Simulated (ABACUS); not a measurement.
Crystal: AgO.

```
CELL_PARAMETERS angstrom
0.00000 2.40800 2.40800
2.40800 0.00000 2.40800
2.40800 2.40800 0.00000
ATOMIC_POSITIONS crystal
Ag 0.00000 0.00000 0.00000
O 0.75000 0.75000 0.75000
```

* Program: ABACUS 3.10.1
* Task: single point
* Functional: PBE
* Potentials or basis: PseudoDojo NC SR 0.4.1 PBE standard
* Cutoff: 1143 eV
* Density cutoff: 4572 eV
* Basis: plane waves
* k mesh: 10 × 10 × 10
* Occupations: fermi-dirac, width 0.05 eV
* Spin: no spin polarisation

On this cell: pressure 18.0 GPa; largest force zero by symmetry; band gap on the k mesh none (metal or under the smearing width).

The same run follows on a disturbed copy (atoms moved at random, drawn with an rms of 0.05 Å):

```
Ag O
1.0
     0.00000    2.40800    2.40800
     2.40800    0.00000    2.40800
     2.40800    2.40800    0.00000
Ag O
1 1
Direct
  0.01559 0.98792 0.98728
  0.74826 0.74393 0.74886
```

**Question.** What changes?

**Answer.** The energy (extrapolated to zero smearing) moves by +3.0 meV/atom; pressure 18.1 GPa; largest force 0.280 eV/Å; band gap on the k mesh none (metal or under the smearing width).

Forces in eV/Å, atoms in the order of the input:
```
Ag   0.202 -0.122 -0.151
O   -0.202  0.122  0.151
```

Stress tensor (GPa, compression positive):
```
18.09 -1.65 -1.10
-1.65 18.17  2.37
-1.10  2.37 18.14
```

Caveats: an odd number of electrons without spin polarisation forces a metal; a magnetic or distorted state may lie lower; so large a pressure means that the cell lies far from this level's equilibrium, or that cutoff or potentials fall short (some runs).

Of two timed runs behind this (PBE single point; inputs of 2 atoms), the shorter took 19 s of wall time and the longer 2.4 min, on 4 MPI ranks of Intel Xeon Platinum 8488C (Sapphire Rapids). Launch command: `OMP_NUM_THREADS=1 mpirun -np 4 abacus > log`. The hosts were shared, so the times are rough.
